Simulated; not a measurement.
**Calculated quadrupolar parameters for Li6WO6**

The cell is a Materials Project structure (computed, not necessarily an observed phase), its atoms then relaxed with PBE in this cell.

Space group R-3:H (No. 148); a = 5.6775, c = 13.5450 Å, γ = 120.00°.

```csv
site,Wyckoff,site symmetry,x,y,z
Li,18f,1,0.3529,0.0713,0.5616
W,3a,-3.,0.0000,0.0000,0.0000
O,18f,1,0.3797,0.0632,0.4155
```

One atom of each set is listed; the run and its k-mesh use a cell of 13 atoms with edges of 5.58, 5.58, 5.58 Å.

Method: Kohn–Sham DFT, r2SCAN, plane waves and PAW, scalar-relativistic, 500 eV cutoff, Γ-centred 5×5×5 k-points, Fermi–Dirac smearing 0.02 eV.

Conventions: |V_zz| ≥ |V_yy| ≥ |V_xx|, η = (V_xx − V_yy)/V_zz, C_Q = eQV_zz/h.

⁶Li: I = 1, Q = -0.8080 mb; 17O: I = 5/2, Q = -25.58 mb. Q values from Pyykkö, Mol. Phys. 116, 1328 (2018).

```json
{"site": "Li", "atoms": "6", "first shell": "4 O at 1.89–2.04 Å; also 1 O at 2.62 Å", "V_zz (10²¹ V/m²)": "-0.19", "η": "0.48", "C_Q (MHz)": "0.004"}
{"site": "W", "atoms": "1", "first shell": "6 O at 1.94 Å", "V_zz (10²¹ V/m²)": "1.47", "η": "0.00", "C_Q (MHz)": "–"}
{"site": "O", "atoms": "6", "first shell": "4 Li at 1.89–2.04 Å, 1 W at 1.94 Å", "V_zz (10²¹ V/m²)": "-1.22", "η": "0.79", "C_Q (MHz)": "0.752"}
```

An axis of threefold or higher order runs through W, so V_zz lies along it and η is zero.

W has no stable isotope with a ground-state quadrupole moment in the table, so no C_Q is given.

The largest force is 0.4 eV/Å, so the atoms aren't at the calculated equilibrium and relaxing them would move these values. Without spin–orbit coupling the gradients at and beside W can be off by some per cent, at some sites by more. With these PAW files V_zz is typically within 2 to 3 % of all-electron values, but misses above 10 % occur on Li.

Timing: the run behind this (13 atoms in its input) took 24 s of wall time on one thread of Arm Neoverse V2. Command: `dft run input.yaml --threads 1 --pin off --max-ram 2560MiB --backend cpu --events-out ev --progress --plain --runs-dir out`. The host was shared, so the time is rough. The program was a development build.
